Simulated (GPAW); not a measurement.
# Sn: equation of state with optB88-vdW

Crystal: Sn.

```xyz
2
Lattice="4.5726 0.0000 0.0000 2.2863 3.9600 0.0000 2.2863 1.3200 3.7335" Properties=species:S:1:pos:R:3 pbc="T T T"
Sn    6.8590    3.9600    2.8002
Sn    4.5726    2.6400    1.8668
```

This isn't the form of Sn at room conditions, which is tetragonal (white tin).

- Program: GPAW 26.7.0
- Task: equation of state
- Functional: optB88-vdW
- Potentials or basis: GPAW PAW data sets (gpaw-data 1.2.1)
- Cutoff: 600 eV
- Basis: pw
- k mesh: 6 × 6 × 6
- Occupations: fermi-dirac, width 0.05 eV
- Spin: no spin polarisation
- Maxiter: 150
- older calculator (legacy_gpaw): yes
- Eos scales: [0.94, 0.96, 0.98, 1.0, 1.02, 1.04, 1.06]

The equilibrium volume is 37.08 Å³/atom (rough: see the caveat). The bulk modulus is 33 GPa (rough).

Energy against volume, from the lowest point:
| volume (Å³/atom) | energy (meV/atom) |
| --- | --- |
| 31.775 | 106.10 |
| 32.451 | 75.90 |
| 33.127 | 51.46 |
| 33.803 | 32.19 |
| 34.479 | 17.56 |
| 35.155 | 7.04 |
| 35.831 | 0.00 |

It took 92 s on 1 thread of Arm Neoverse V2, with other jobs on the host, peak memory 0.22 GiB.

Caveat: the minimum lies near or beyond the end of the volumes run; the PAW data sets were made with another functional, which shifts forces and pressure a little.
